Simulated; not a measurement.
# LaVO3 (Pm-3m): equation of state

One table from this session's results is given with a row withheld; the runs are named, their logs left out.

Computed with an electronic-structure code (DFT PBE, scalar-relativistic, plane waves, PAW, unless a step's input says otherwise).

Spin polarisation is switched off on purpose; where the compound carries moments, volume, stiffness and gap are then not the real material's.

## Starting point

Symmetry: Pm-3m, No. 221, cubic system. The conventional cell has a = 3.886 Å, b = 3.886 Å, c = 3.886 Å, α = 90.00°, β = 90.00°, γ = 90.00°. La (site symmetry m-3m) is surrounded by 12 O at 2.75 Å. V (site symmetry m-3m) is surrounded by 6 O at 1.94 Å. O (site symmetry 4/mmm) has 2 V at 1.94 Å and 4 La at 2.75 Å as nearest neighbours.

Coordinates:

```cif
data_structure
_symmetry_space_group_name_H-M 'P 1'
_symmetry_Int_Tables_number 1
_cell_length_a 3.8860
_cell_length_b 3.8860
_cell_length_c 3.8860
_cell_angle_alpha 90.000
_cell_angle_beta 90.000
_cell_angle_gamma 90.000
_cell_volume 58.68
loop_
_atom_site_label
_atom_site_type_symbol
_atom_site_fract_x
_atom_site_fract_y
_atom_site_fract_z
_atom_site_occupancy
La1 La 0.00000 0.00000 0.00000 1
V1 V 0.50000 0.50000 0.50000 1
O1 O 0.50000 0.50000 0.00000 1
O2 O 0.00000 0.50000 0.50000 1
O3 O 0.50000 0.00000 0.50000 1
```

An earlier run at PBE left this cell at 11.737 Å³/atom and 0.00 GPa (8×8×8 mesh).

Volume factors to run: 0.980, 1.020, 0.960, 1.040.

Set-up of the first run:

Contents of input.yaml:

```yaml
crystal:
  lattice:
    - [3.8599631219, 0.0, 0.0]
    - [0.0, 3.8599631219, 0.0]
    - [0.0, 0.0, 3.8599631219]
  atoms:
    - { symbol: La, position: [0.0, 0.0, 0.0] }
    - { symbol: V, position: [0.5, 0.5, 0.5] }
    - { symbol: O, position: [0.5, 0.5, 0.0] }
    - { symbol: O, position: [0.0, 0.5, 0.5] }
    - { symbol: O, position: [0.5, 0.0, 0.5] }
basis:
  ecutwfc: 420
  ecutrho_ratio: 4
kpoints:
  mp_grid: { grid: [8, 8, 8] }
hamiltonian:
  xc: pbe
scf:
  occupations: { method: gaussian, width: 0.05 }
output:
  forces: true
  stress: true
  eigenvalues: true
```

Launch:

```bash
$ dft run input.yaml --threads 2 --pin off --max-ram 5120MiB --backend cpu --events-out ev --progress --plain --runs-dir out
```

Steps of the session up to this table: Volume × 0.980; Scaling the volume by 1.020; Scaling the volume by 0.960; Volume × 1.040.

One table of the session follows, with a row left open; its other results are not shown here.

It belongs to the step «Energy and pressure against volume». 

```
volume (Å³/atom)  energy (meV/atom)  pressure (GPa)
          11.267              12.27            8.71
          11.502               2.94            4.12
          11.737               0.00            0.00
          11.972                  ?               ?
          12.206              10.61           -7.01
```

Estimate the missing values for volume (Å³/atom) = 11.972.

Worked estimate for «energy (meV/atom)». A straight line through the neighbours (11.737, 0.00) and (12.206, 10.61) gives 0.00 + (10.61 − 0.00) × (11.972 − 11.737) / (12.206 − 11.737) = 5.32; a parabola fitted to 3 rows on both sides gives 2.57.

**Answer.** energy (meV/atom): 2.71; pressure (GPa): -3.69. In «energy (meV/atom)» the line misses by +2.61 and the parabola by -0.14.

Timing: 5 of the runs behind this (inputs of 5 atoms) took 2.9 to 38 s of wall time each (median 3.2 s), on 2 threads of Intel Xeon Platinum 8259CL (Skylake/Cascade Lake). The hosts were shared, so the times are rough. The program was a development build.
